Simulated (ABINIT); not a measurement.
Here is an ABINIT 10.8.3 (patched build) calculation.

run.abi

```
pp_dirpath "./"
pseudos "Rh.upf, Nb.upf"

acell 2.842 2.842 3.809 Angstrom
rprim
     1.0000000000     0.0000000000     0.0000000000
     0.0000000000     1.0000000000     0.0000000000
     0.0000000000     0.0000000000     1.0000000000
ntypat 2
znucl 45 41
natom 2
typat 1 2
xcart
     1.4152165300     1.4039451580     1.9047971020
    -0.0032370380     0.0407173340    -0.0657738120 Angstrom
chkprim 0
chksymtnons 0
tolsym 1.0e-6

ecut 1197.300995 eV

kptopt 1
ngkpt 9 9 7
nshiftk 1
shiftk 0.0 0.0 0.0

ixc -116133

nband 19
occopt 3
tsmear 0.00183747

nstep 100
tolvrs 1.0e-10

iomode 3
prtwf 0
prteig 0
prtebands 0
enunit 2
prtden 1
prtvha 1
prtvclmb 1
prtpot 1
prtelf 1
```

Potentials or basis: PseudoDojo NC SR PBEsol v0.4.1 standard.

Run with:

```sh
$ abinit run.abi > log 2>&1
```

Task: What does it give for the band gap on the k mesh?

Result: None (metal or under the smearing width).

Task: Predict the largest force.

Result: 0.603 eV/Å.

Task: Predict the pressure.

Result: -0.2 GPa.

Stress tensor (GPa, compression positive):
```
-1.27  0.00 -0.02
 0.00 -1.36 -0.55
-0.02 -0.55  2.02
```

The PBEsol single point behind this (2 atoms in its input) needed 7.4 min of wall time on one thread of Arm Neoverse V2. The host was shared with other jobs.
